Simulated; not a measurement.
**Calculated gradients around a point defect for LiF with Zn replacing Li**

Defect: Zn replacing Li, cell charge +1, 54 atoms; a supercell of LiF (rock salt type, Fm-3m) built from a COD entry, with the ions relaxed around the defect (PBE).

Space group Fm-3m (No. 225); a = 12.0840 Å.

```
site  Wyckoff  site symmetry       x       y       z
  Zn       4a           m-3m  0.0000  0.0000  0.0000
 Li2      48h           m.m2  0.1715  0.1715  0.0000
 Li5      32f            .3m  0.3332  0.1668  0.1668
Li15      24e           4m.m  0.5000  0.5000  0.3364
 F28      32f            .3m  0.1660  0.1660  0.1660
 F30      24e           4m.m  0.5000  0.5000  0.1677
 F32      48i           m.m2  0.5000  0.3336  0.3336
 F41       4b           m-3m  0.5000  0.5000  0.5000
```

One atom of each set is listed; the run and its k-mesh use a cell of 54 atoms with edges of 8.54, 8.54, 8.54 Å.

Computed with an electronic-structure code: DFT, PBE, plane waves and PAW, scalar-relativistic, 420 eV cutoff, Γ-centred 3×3×3 k-points, Fermi–Dirac smearing 0.01 eV, cell charge +1.

V_zz is the principal component of the electric field gradient with the largest magnitude, η = (V_xx − V_yy)/V_zz and C_Q = eQV_zz/h.

Moments used: Q(67Zn) = 122.0 mb; Q(7Li) = -40.10 mb. A dash for C_Q marks nuclei without such a moment.

Problem. List the sites by distance from the defect with their parameters.

Solution. The run is not spin-polarised.

```json
{"site": "Zn", "atoms alike": "1", "distance (Å)": "0.00", "V_zz (10²¹ V/m²)": "0.00", "η": "–", "C_Q (MHz)": "0"}
{"site": "F30", "atoms alike": "6", "distance (Å)": "2.03", "V_zz (10²¹ V/m²)": "4.67", "η": "0.00", "C_Q (MHz)": "–"}
{"site": "Li2", "atoms alike": "12", "distance (Å)": "2.93", "V_zz (10²¹ V/m²)": "0.049", "η": "0.61", "C_Q (MHz)": "-0.047"}
{"site": "F28", "atoms alike": "8", "distance (Å)": "3.48", "V_zz (10²¹ V/m²)": "-0.048", "η": "0.00", "C_Q (MHz)": "–"}
{"site": "Li15", "atoms alike": "6", "distance (Å)": "4.07", "V_zz (10²¹ V/m²)": "0.033", "η": "0.00", "C_Q (MHz)": "-0.032"}
{"site": "F32", "atoms alike": "12", "distance (Å)": "4.51", "V_zz (10²¹ V/m²)": "0.28", "η": "0.07", "C_Q (MHz)": "–"}
{"site": "Li5", "atoms alike": "8", "distance (Å)": "4.93", "V_zz (10²¹ V/m²)": "-0.005", "η": "0.00", "C_Q (MHz)": "0.005"}
{"site": "F41", "atoms alike": "1", "distance (Å)": "6.04", "V_zz (10²¹ V/m²)": "0.00", "η": "–", "C_Q (MHz)": "–"}
```

In the pure host every site is cubic and has no gradient, so all of these come from the defect and its images; values under about 0.05 can also be noise of the relaxation.

The impurity has 6 F at 2.03 Å.

The defect repeats with the cell of 54 atoms, so it feels its images. F32, Li5 and F41 lie about as near to a second image as to the first, so V_zz and η there (zeros too) aren't those beside a lone defect. The relaxation keeps the site symmetry m-3m of the start, so the impurity can't leave its site; a start off the site could end lower. A uniform background compensates the cell's charge. The cell keeps the host's lattice, and with the defect in it the PBE pressure is 6 GPa (in a charged cell this depends on the convention for the mean potential).

The relaxation (4 steps) took 2 min of wall time (2 min of CPU time) and 1.1 GiB at its peak, on 1 thread of Arm Neoverse V1 (aarch64; 8 cores open to the job, memory cap 3.0 GiB, no GPU), a shared host with a load of 0.3 a core.
